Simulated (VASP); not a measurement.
# GaAs (Imm2) in VASP: a series of runs

Aim: see how the results for GaAs move with the level of theory and the settings. Levels: PBEsol, HSE06. Tasks: single point.

All numbers are computed with VASP 6.6.1; they aren't measurements. Logs are shortened: lines on timing, memory, paths and dates and some standing lists are left out, and cuts for length are marked.

## Step 1: The crystal as given

The structure is orthorhombic, space group Imm2 (No. 44). Conventional cell: a = 4.956 Å, b = 5.263 Å, c = 2.970 Å, α = 90.00°, β = 90.00°, γ = 90.00°. As (site symmetry mm2) is surrounded by 4 Ga at 2.67 to 2.69 Å and 2 As at 2.97 Å. Ga (site symmetry mm2) is surrounded by 4 As at 2.67 to 2.69 Å and 2 Ga at 2.97 Å.

Measurements of this composition are mostly on another form, of space group No. 216.

## Step 2: Single point, PBEsol, spin-orbit coupling, no magnetisation

INCAR

```
PREC = Accurate
ENCUT = 400
EDIFF = 1E-7
ISMEAR = 0
SIGMA = 0.02
LREAL = F
LASPH = T
NELM = 100
ALGO = Normal
ISIF = 2
LWAVE = F
LCHARG = F
MAGMOM = 0 0 0 0 0 0
LORBIT = 11
LSORBIT = T
GGA_COMPAT = F
GGA = PS
NBANDS = 34
```

KPOINTS

```
regular mesh
0
Gamma
  8 8 8
```

POSCAR

```
GaAs
1.0
   -2.4780500000      2.6317040000      1.4848330000
    2.4780500000     -2.6317040000      1.4848330000
    2.4780500000      2.6317040000     -1.4848330000
As Ga
1 1
Direct
    0.9524160000      0.9524160000      0.0000000000
    0.6020630000      0.1020630000      0.5000000000
```

Potentials or basis: VASP PAW PBE potentials, release 64 (As, Ga_d).

The run is started by

```bash
$ cat potpaw_PBE.64/As/POTCAR potpaw_PBE.64/Ga_d/POTCAR > POTCAR
$ mpirun -np 1 vasp_ncl > vasp.out
```

OUTCAR:

```text
PREC = Accurate
   ENCUT = 400
   EDIFF = 1E-7
   ISMEAR = 0
   LREAL = F
   LASPH = T
   NELM = 100
   ISIF = 2
   LORBIT = 11
   LSORBIT = T
   GGA = PS

 Found    164 irreducible k-points:

 Following reciprocal coordinates:
            Coordinates               Weight
  0.000000  0.000000  0.000000      1.000000
  0.125000  0.000000  0.000000      2.000000
 -0.125000  0.000000  0.000000      2.000000
  0.250000  0.000000  0.000000      2.000000
 -0.250000  0.000000  0.000000      2.000000
  0.375000  0.000000  0.000000      2.000000
   k-points           NKPTS =    164   k-points in BZ     NKDIM =    164   number of bands    NBANDS=     34
   number of dos      NEDOS =    301   number of ions     NIONS =      2
   total plane-waves  NPLWV =  21952
   dimension x,y,z NGX =    28 NGY =   28 NGZ =   28
   dimension x,y,z NGXF=    56 NGYF=   56 NGZF=   56
   ions per type =               1   1
   NGX,Y,Z   is equivalent  to a cutoff of  11.91, 11.91, 11.91 a.u.
   NGXF,Y,Z  is equivalent  to a cutoff of  23.82, 23.82, 23.82 a.u.
 SYSTEM =  unknown system
   PREC   = accura    normal or accurate (medium, high low for compatibility)
   ISTART =      0    job   : 0-new  1-cont  2-samecut
   ICHARG =      2    charge: 1-file 2-atom 10-const
   ISPIN  =      1    spin polarized calculation?
   LNONCOLLINEAR =      T non collinear calculations
   LSORBIT =      T    spin-orbit coupling
   LASPH  =      T    aspherical Exc in radial PAW
   ENCUT  =  400.0 eV  29.40 Ry    5.42 a.u.   6.37  6.37  6.37*2*pi/ulx,y,z
   NELM   =    100;   NELMIN=  2; NELMDL= -5     # of ELM steps
   EDIFF  = 0.1E-06   stopping-criterion for ELM
   LREAL  =      F    real-space projection
   EDIFFG = 0.1E-05   stopping-criterion for IOM
   NSW    =      0    number of steps for IOM
   IBRION =     -1    ionic relax: 0-MD 1-quasi-New 2-CG
   NFREE  =      0    steps in history (QN), initial steepest desc. (CG)
   ISIF   =      2    stress and relaxation
   ISYM   =      2    0-nonsym 1-usesym 2-fastsym
   POTIM  = 0.5000    time-step for ionic-motion
   TEBEG  =    0.0;   TEEND  =   0.0 temperature during run
   PSTRESS=    0.0 pullay stress
   NELECT =      18.0000    total number of electrons
   NUPDOWN=      -1.0000    fix difference up-down
   EMIN   =  10.00;   EMAX   =-10.00  energy-range for DOS
   EFERMI =   0.00;   METHOD = LEGACY
   ISMEAR =     0;   SIGMA  =   0.02  broadening in eV -4-tet -1-fermi 0-gaus
   EFERMI_NEDOS =   21; number of points for ismear=-14 and -15
   IALGO  =     38    algorithm
   IMIX   =      4    mixing-type and parameters
     AMIX     =   0.40;   BMIX     =  1.00
     AMIX_MAG =   1.60;   BMIX_MAG =  1.00
  volume/ion in A,a.u.               =      19.37       130.69
  Fermi-wavevector in a.u.,A,eV,Ry     =   1.268053  2.396273 21.877605  1.607959
  Thomas-Fermi vector in A             =   2.401168
   LORBIT       =     11    0 simple, 1 ext, 2 COOP (PROOUT), +10 PAW based schemes
   GGA     = PS    functional components
   LHFCALC =     F    Hartree Fock is set to
   AEXX    =    0.0000 exact exchange contribution
   IVDW    =     0    specifies the selected vdW correction
   LEPSILON=     F    determine dielectric tensor
   LRPA    =     F    only Hartree local field effects (RPA)
 Gauss-broadening in eV      SIGMA  =   0.02
  energy-cutoff  :      400.00
  volume of cell :       38.73
 maximum number of plane-waves:      1440
 NGX is ok and might be reduce to    28
   NGX = 13   NGY = 13   NGZ = 13

 number of electron      18.0000001 magnetization       0.0000000      0.0000000      0.0000000

 number of electron      18.0000001 magnetization      -0.0000000     -0.0000000     -0.0000000

 number of electron      18.0000001 magnetization       0.0000000     -0.0000000     -0.0000000

 number of electron      18.0000001 magnetization      -0.0000000      0.0000000      0.0000000

 Free energy of the ion-electron system (eV)
  ---------------------------------------------------
  ext. energy  EPLUGINS =         0.00000000
  ---------------------------------------------------
  free energy    TOTEN  =        -8.53460570 eV

  energy without entropy =       -8.53443689  energy(sigma->0) =       -8.53452129

 E-fermi :   5.4629     XC(G=0): -10.8339

 val. band max:        5.4548001007   @ k =  -0.1250  -0.2500   0.1250
 cond. band min:       5.4653608037   @ k =  -0.1250  -0.2500   0.0000
 fundamental gap:      0.0105607030
 Fermi energy:         5.4628543137

 k-point     1 :       0.0000    0.0000    0.0000
  band No.  band energies     occupation
      1      -9.6829      1.00000
      2      -9.6829      1.00000
      3      -9.6213      1.00000
      4      -9.6213      1.00000
      5      -9.2267      1.00000
      6      -9.2267      1.00000
[... 22 lines left out ...]
     29      16.0815      0.00000
     30      16.0815      0.00000

 k-point     2 :       0.1250    0.0000    0.0000
  band No.  band energies     occupation
      1      -9.6712      1.00000
      2      -9.6685      1.00000
      3      -9.6228      1.00000
      4      -9.6223      1.00000
      5      -9.2237      1.00000
      6      -9.2198      1.00000
[... 22 lines left out ...]
     29      15.4672      0.00000
     30      15.4704      0.00000

 k-point     3 :      -0.1250    0.0000    0.0000
  band No.  band energies     occupation
      1      -9.6712      1.00000
      2      -9.6685      1.00000
      3      -9.6228      1.00000
      4      -9.6223      1.00000
      5      -9.2237      1.00000
      6      -9.2198      1.00000
[... 22 lines left out ...]
     29      15.4672      0.00000
     30      15.4704      0.00000

 k-point     4 :       0.2500    0.0000    0.0000
  band No.  band energies     occupation
      1      -9.6516      1.00000
      2      -9.6478      1.00000
      3      -9.6262      1.00000
      4      -9.6257      1.00000
      5      -9.2069      1.00000
      6      -9.2007      1.00000
[... 22 lines left out ...]
     29      13.8021      0.00000
     30      13.8021      0.00000

 k-point     5 :      -0.2500    0.0000    0.0000
  band No.  band energies     occupation
      1      -9.6516      1.00000
      2      -9.6478      1.00000
      3      -9.6262      1.00000
      4      -9.6257      1.00000
      5      -9.2069      1.00000
      6      -9.2007      1.00000
[... 22 lines left out ...]
     29      13.8021      0.00000
     30      13.8021      0.00000

 k-point     6 :       0.3750    0.0000    0.0000
  band No.  band energies     occupation
      1      -9.6469      1.00000
      2      -9.6446      1.00000
      3      -9.6299      1.00000
      4      -9.6298      1.00000
      5      -9.2133      1.00000
      6      -9.2126      1.00000
[... 22 lines left out ...]
     29      14.5815      0.00000
     30      14.5826      0.00000

 [... further k-points ...]

 [bands above 30 left out]

------------------------ aborting loop because EDIFF is reached ----------------------------------------

  FORCE on cell =-STRESS in cart. coord.  units (eV):
  Direction    XX          YY          ZZ          XY          YZ          ZX
  --------------------------------------------------------------------------------------
  -------------------------------------------------------------------------------------
  Total       -0.7527845     -1.0879850     -1.0415013      0.0000000      0.0000000      0.0000000
  in kB      -31.1384186    -45.0037575    -43.0809931      0.0000000      0.0000000      0.0000000
  external PRESSURE =     -39.7410564 kB  Pullay stress =       0.0000000 kB

 VOLUME and BASIS-vectors are now :
 -----------------------------------------------------------------------------
  energy-cutoff  :      400.00
  volume of cell :       38.73
      direct lattice vectors                 reciprocal lattice vectors
    -2.478050000  2.631704000  1.484833000     0.000000000  0.189990972  0.336738206
     2.478050000 -2.631704000  1.484833000     0.201771554  0.000000000  0.336738206
     2.478050000  2.631704000 -1.484833000     0.201771554  0.189990972  0.000000000

 POSITION                                       TOTAL-FORCE (eV/Angst)
 -----------------------------------------------------------------------------------
      0.00000      0.00000      2.82836         0.000000     -0.000000     -0.002281
      0.00000      2.63170      0.30309        -0.000000      0.000000      0.002281
 -----------------------------------------------------------------------------------
    total drift:                                0.000001      0.000000      0.000483

  FREE ENERGIE OF THE ION-ELECTRON SYSTEM (eV)
  ---------------------------------------------------
  free  energy   TOTEN  =        -8.5346056995 eV

  energy  without entropy=       -8.5344368889  energy(sigma->0) =       -8.53452129

 Spin-Orbit-Coupling matrix elements

 Ion:    1  E_soc:     -0.0267345
 l=   1
     0.0000000    -0.0044068    -0.0045585
    -0.0044068     0.0000000    -0.0043870
    -0.0045585    -0.0043870     0.0000000
 l=   2
     0.0000000    -0.0000010     0.0000000    -0.0000012    -0.0000034
    -0.0000010     0.0000000    -0.0000033    -0.0000009     0.0000001
     0.0000000    -0.0000033     0.0000000    -0.0000046     0.0000000
    -0.0000012    -0.0000009    -0.0000046     0.0000000    -0.0000006
    -0.0000034     0.0000001     0.0000000    -0.0000006     0.0000000
 l=   3
     0.0000000     0.0000000     0.0000000     0.0000000     0.0000000     0.0000000     0.0000000
     0.0000000     0.0000000     0.0000000     0.0000000     0.0000000     0.0000000     0.0000000
     0.0000000     0.0000000     0.0000000     0.0000000     0.0000000     0.0000000     0.0000000
     0.0000000     0.0000000     0.0000000     0.0000000     0.0000000     0.0000000     0.0000000
     0.0000000     0.0000000     0.0000000     0.0000000     0.0000000     0.0000000     0.0000000
     0.0000000     0.0000000     0.0000000     0.0000000     0.0000000     0.0000000     0.0000000
     0.0000000     0.0000000     0.0000000     0.0000000     0.0000000     0.0000000     0.0000000

 Ion:    2  E_soc:     -0.0107848
 l=   1
     0.0000000    -0.0010269    -0.0009531
    -0.0010269     0.0000000    -0.0009574
    -0.0009531    -0.0009574     0.0000000
 l=   2
     0.0000000    -0.0001685     0.0000000    -0.0001654    -0.0006417
    -0.0001685     0.0000000    -0.0004953    -0.0001653    -0.0001592
     0.0000000    -0.0004953     0.0000000    -0.0004964     0.0000000
    -0.0001654    -0.0001653    -0.0004964     0.0000000    -0.0001631
    -0.0006417    -0.0001592     0.0000000    -0.0001631     0.0000000
 l=   3
     0.0000000     0.0000000     0.0000000     0.0000000     0.0000000     0.0000000     0.0000000
     0.0000000     0.0000000     0.0000000     0.0000000     0.0000000     0.0000000     0.0000000
     0.0000000     0.0000000     0.0000000     0.0000000     0.0000000     0.0000000     0.0000000
     0.0000000     0.0000000     0.0000000     0.0000000     0.0000000     0.0000000     0.0000000
     0.0000000     0.0000000     0.0000000     0.0000000     0.0000000     0.0000000     0.0000000
     0.0000000     0.0000000     0.0000000     0.0000000     0.0000000     0.0000000     0.0000000
     0.0000000     0.0000000     0.0000000     0.0000000     0.0000000     0.0000000     0.0000000

 total charge

# of ion       s       p       d       tot
------------------------------------------
    1        1.283   1.368   0.038   2.689
    2        0.976   0.577   9.975  11.527
--------------------------------------------------
tot          2.260   1.944  10.013  14.217

 magnetization (x)

# of ion       s       p       d       tot
------------------------------------------
    1        0.000   0.000   0.000   0.000
    2        0.000   0.000   0.000   0.000
--------------------------------------------------
tot          0.000   0.000   0.000   0.000

 magnetization (y)

# of ion       s       p       d       tot
------------------------------------------
    1        0.000  -0.000  -0.000  -0.000
    2        0.000   0.000   0.000   0.000
--------------------------------------------------
tot          0.000  -0.000  -0.000  -0.000

 magnetization (z)

# of ion       s       p       d       tot
------------------------------------------
    1       -0.000   0.000   0.000  -0.000
    2        0.000   0.000   0.000   0.000
--------------------------------------------------
tot          0.000   0.000   0.000   0.000
```

It took 2.9 min on 1 thread of Intel Xeon 6975P-C (Granite Rapids), shared host; peak memory 0.39 GiB.

The run converged, but some of its settings lie outside the range that counts as converged, so its numbers aren't taken as properties of the crystal.

Results:

```yaml
Free_energy: -8.5346 eV
Pressure: -4.0 GPa
Valence_electrons_inside_the_program's_atomic_spheres: As 2.69; Ga 11.53
```

Caveat: the PAW data sets were made with another functional, which shifts forces and pressure a little.

## Step 3: Single point, HSE06

POSCAR is that of step 2.

INCAR.step1

```
PREC = Accurate
ENCUT = 280
EDIFF = 1E-5
ISMEAR = 0
SIGMA = 0.01
LREAL = False
LASPH = True
NELM = 100
ALGO = Normal
ISIF = 2
LWAVE = True
LCHARG = False
NBANDS = 17
NKRED = 1
GGA = PE
```

INCAR.step2

```
PREC = Accurate
ENCUT = 280
EDIFF = 1E-6
ISMEAR = 0
SIGMA = 0.01
LREAL = False
LASPH = True
NELM = 100
ALGO = Normal
ISIF = 2
LWAVE = False
LCHARG = False
GGA = PE
LHFCALC = True
HFSCREEN = 0.2
PRECFOCK = Fast
NBANDS = 17
NKRED = 1
ISTART = 1
```

KPOINTS

```
regular mesh
0
Gamma
  4 4 4
```

Potentials or basis: VASP PAW PBE potentials, release 64 (As, Ga_d).

The run is started by

```bash
$ cat potpaw_PBE.64/As/POTCAR potpaw_PBE.64/Ga_d/POTCAR > POTCAR
$ cp INCAR.step1 INCAR
$ mpirun -np 1 vasp_std > vasp.out
$ cp INCAR.step2 INCAR
$ mpirun -np 1 vasp_std > vasp.out
```

OUTCAR:

```text
PREC = Accurate
   ENCUT = 280
   EDIFF = 1E-6
   ISMEAR = 0
   LREAL = False
   LASPH = True
   NELM = 100
   ISIF = 2
   GGA = PE
   LHFCALC = True
   HFSCREEN = 0.2
   PRECFOCK = Fast
   NKRED = 1
   ISTART = 1

 Found     18 irreducible k-points:

 Following reciprocal coordinates:
            Coordinates               Weight
  0.000000  0.000000  0.000000      1.000000
  0.250000  0.000000  0.000000      4.000000
  0.500000  0.000000  0.000000      2.000000
  0.000000  0.250000 -0.000000      4.000000
[... 92 lines left out ...]
      6      -9.5048      2.00000
[... 97 lines left out ...]
      4     -12.4314      2.00000
      5     -12.4027      2.00000
      6      -7.0874      2.00000
[... 9 lines left out ...]
     16      18.8686      0.00000
     17      19.7711      0.00000

 [... further k-points ...]
[... 5 lines left out ...]
  --------------------------------------------------------------------------------------
  -------------------------------------------------------------------------------------
  Total       -1.1236563     -2.5185203      0.0200185      0.0000000      0.0000000      0.0000000
  in kB      -46.4792789   -104.1768772      0.8280527      0.0000000      0.0000000      0.0000000
  external PRESSURE =     -49.9427011 kB  Pullay stress =       0.0000000 kB

 VOLUME and BASIS-vectors are now :
 -----------------------------------------------------------------------------
  energy-cutoff  :      280.00
  volume of cell :       38.73
      direct lattice vectors                 reciprocal lattice vectors
    -2.478050000  2.631704000  1.484833000     0.000000000  0.189990972  0.336738206
     2.478050000 -2.631704000  1.484833000     0.201771554  0.000000000  0.336738206
     2.478050000  2.631704000 -1.484833000     0.201771554  0.189990972  0.000000000

 POSITION                                       TOTAL-FORCE (eV/Angst)
 -----------------------------------------------------------------------------------
      0.00000      0.00000      2.82836         0.000000     -0.000000     -0.079607
      0.00000      2.63170      0.30309        -0.000000      0.000000      0.079607
 -----------------------------------------------------------------------------------
    total drift:                               -0.000014     -0.000007      0.000652

  FREE ENERGIE OF THE ION-ELECTRON SYSTEM (eV)
  ---------------------------------------------------
  free  energy   TOTEN  =        -9.0182208498 eV

  energy  without entropy=       -9.0182208498  energy(sigma->0) =       -9.01822085
```

OSZICAR.step1:

```text
N       E                     dE             d eps       ncg     rms          rms(c)
DAV:   1     0.602555813966E+02    0.60256E+02   -0.60624E+03   637   0.109E+03
DAV:   2    -0.373864986145E+01   -0.63994E+02   -0.60807E+02   693   0.215E+02
DAV:   3    -0.767405118540E+01   -0.39354E+01   -0.39161E+01   749   0.474E+01
DAV:   4    -0.771658899065E+01   -0.42538E-01   -0.42523E-01   725   0.503E+00
DAV:   5    -0.771706372306E+01   -0.47473E-03   -0.47469E-03   787   0.514E-01    0.222E+00
DAV:   6    -0.764049627406E+01    0.76567E-01   -0.12725E-01   809   0.590E+00    0.128E+00
DAV:   7    -0.763440408799E+01    0.60922E-02   -0.22207E-02   879   0.113E+00    0.477E-01
DAV:   8    -0.763398625905E+01    0.41783E-03   -0.27426E-03   743   0.541E-01    0.791E-02
DAV:   9    -0.763400474238E+01   -0.18483E-04   -0.26369E-04   769   0.151E-01    0.468E-02
DAV:  10    -0.763400784398E+01   -0.31016E-05   -0.81347E-06   537   0.206E-02
   1 F= -.76340078E+01 E0= -.76338679E+01  d E =-.279840E-03
```

Wall time 10 min (1 thread of AMD EPYC, shared host); peak memory 0.21 GiB.

The run converged, but a check on its numbers failed (symmetry, net force, bounds or a known fault of this set-up), so they aren't taken as properties of the crystal.

Caveat: the k mesh is coarse (spacing up to 0.62 Å⁻¹), so the values aren't converged, least of all with exact exchange; the cutoff lies under the usual one of these potentials, so the numbers hold a large basis-set error; the PAW data sets were made with another functional, which shifts forces and pressure a little.

## Step 4: Single point, HSE06

POSCAR is that of step 3.

INCAR.step1, as its differences from that of step 3:

```diff
@@ -1,3 +1,3 @@
 PREC = Accurate
-ENCUT = 280
+ENCUT = 340
 EDIFF = 1E-5
```

INCAR.step2, as its differences from that of step 3:

```diff
@@ -1,3 +1,3 @@
 PREC = Accurate
-ENCUT = 280
+ENCUT = 340
 EDIFF = 1E-6
```

KPOINTS is that of step 3.

The run is started by

```bash
$ cat potpaw_PBE.64/As/POTCAR potpaw_PBE.64/Ga_d/POTCAR > POTCAR
$ cp INCAR.step1 INCAR
$ mpirun -np 1 vasp_std > vasp.out
$ cp INCAR.step2 INCAR
$ mpirun -np 1 vasp_std > vasp.out
```

Wall time 13 min (1 thread of AMD EPYC, shared host); peak memory 0.22 GiB.

These settings aren't checked as converged: the numbers below hold their error.

Results:

* Free energy: -9.0218 eV
* Pressure: -4.6 GPa
* Largest force: 0.080 eV/Å
* Band gap on the k mesh: none (metal or under the smearing width)

Caveat: the k mesh is coarse (spacing up to 0.62 Å⁻¹), so the values aren't converged, least of all with exact exchange; the cutoff is under 1.25 times the usual one of these potentials, so pressure, stress and relaxed cells hold a basis-set (Pulay) error; the PAW data sets were made with another functional, which shifts forces and pressure a little.

## Step 5: For comparison

An earlier run on the cell as given: functional PBE; potentials or basis VASP PAW PBE potentials, release 64 (As, Ga_d); cutoff 520 eV; k mesh 10 × 10 × 10; occupations fermi-dirac, width 0.05 eV; no spin polarisation.

* Pressure: 0.0 GPa
* Largest force: 0.014 eV/Å
* Band gap on the k mesh: none (metal or under the smearing width)
